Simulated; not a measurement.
# Li3Bi

```yaml
crystal:
  lattice:
    - [0.00000, 3.34550, 3.34550]
    - [3.34550, 0.00000, 3.34550]
    - [3.34550, 3.34550, 0.00000]
  atoms:
    - { symbol: Li, position: [0.75000, 0.75000, 0.75000] }
    - { symbol: Li, position: [0.50000, 0.50000, 0.50000] }
    - { symbol: Li, position: [0.25000, 0.25000, 0.25000] }
    - { symbol: Bi, position: [0.00000, 0.00000, 0.00000] }
```

Atoms are numbered in the order listed.

Structure from Materials Project entry mp-23222 (possibly hypothetical), not relaxed further.

No spin–orbit coupling, which matters for the heavy atoms here.

Levels of theory: DFT, r2SCAN, all-electron LAPW, scalar-relativistic; DFT, r2SCAN, PAW with the program's default frozen-core files, scalar-relativistic.

For LAPW: a Γ-centred 8×8×8 k mesh, Fermi–Dirac smearing of 0.01 eV, basis error target 1 meV/atom, no spin polarisation. PAW takes a cutoff of 500 eV at this cell (files made with PBE, cores remade for this functional). The runs share mesh, smearing and spin set-up. Values come from LAPW unless marked.

- Pressure at this cell: 0.15 GPa
- Volume per atom: 18.72 Å³

Question: Predict this quantity. Löwdin charges (with 0.23 e of the cell spilling out of the atomic basis, so their sizes and signs hang on that basis).

Answer: Li1 0.58, Li2 0.59, Bi4 -1.51 e.

Question: Predict this quantity. Band gap.

Answer: 0.77 eV, indirect from the line K (0.375, 0.375, 0.75)–Γ to X (0.5, 0, 0.5).

Question: Smallest direct gap on the path: what does the calculation give?

Answer: 1.59 eV.

Question: Give the computed value. Bader charges (from the PAW run).

Answer: Li1 +0.86, Li2 +0.87, Bi4 -2.58 e.

Run times: of two timed runs behind this (inputs of 4 atoms), the shorter took 14 s of wall time and the longer 49 s, on one thread (processor not recorded). Launch command: `dft run input.yaml --threads 1 --pin off --max-ram 4096MiB --backend cpu --events-out ev --progress --plain --runs-dir out`. The program was a development build.
